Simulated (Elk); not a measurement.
Rh, 1 atom in the cell. It takes space group Fm-3m (No. 225, cubic). Conventional cell: a = 3.692 Å, b = 3.692 Å, c = 3.692 Å, α = 90.00°, β = 90.00°, γ = 90.00°. Rh (site symmetry m-3m) has 12 Rh at 2.61 Å as nearest neighbours.  The cell isn't the ideal one: volume scaled by 0.92.

```yaml
Program: Elk 11.2.3 (patched build)
Task: optical spectrum
Functional: PW91
Potentials_or_basis: LAPW
rgkmax: 8.5
k_mesh: 12 × 12 × 12
Occupations: fermi-dirac, width 0.2 eV
Spin: no spin polarisation
tasks: "[0, 120, 121]"
Muffin-tin_radii: Rh 2.36 bohr
nxoapwlo: 1
gmaxvr: 14
lmaxapw: 9
lmaxo: 8
nrmtscf: 1.5
nempty: 30
epspot: 1e-06
epsengy: 1e-05
maxscl: 120
intraband: yes
wplot: 120,100,0,0,0.6
optcomp: "[[1, 1], [2, 2], [3, 3]]"
```

Potentials or basis: LAPW.

The run is started by

```sh
$ OMP_NUM_THREADS=4 elk
```

Hardware: 4 threads of Arm Neoverse V2, with other jobs on the host.

Problem. Estimate the wall time of this run.

Solution. Run time: 8.7 s on 4 threads of Arm Neoverse V2 (shared host), peak memory 0.08 GiB. Counts: scf iterations 17, k points 72, basis 77.
